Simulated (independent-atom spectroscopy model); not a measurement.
k-ratios are calculated against notional pure-element standards by Monte Carlo with 8000 tracks; absorption is included, secondary fluorescence is not, and H to Be give no line.

Q: At 20 keV and take-off angle 40° a compound of density 7.672 g/cm³ gives the k-ratios Zr Lα 0.235, Ge Lα 0.123, Te Lα 0.381. It holds only these elements. What is its simplest formula?

A: The composition follows by iterating the matrix correction: ZrGeTe, with mass fractions Zr 31.3 %, Ge 24.9 %, Te 43.8 %. The matrix corrections, mass fraction over k-ratio, are Zr 1.33, Ge 2.03, Te 1.15; the escaping fractions of the generated X-rays are Zr 0.53, Ge 0.28, Te 0.79.

Run: 0.95 s of CPU time on 1 thread of Intel(R) Xeon(R) Processor @ 2.60GHz (shared host), peak memory 0.87 GiB. The time includes the standards where they had not yet been cached.
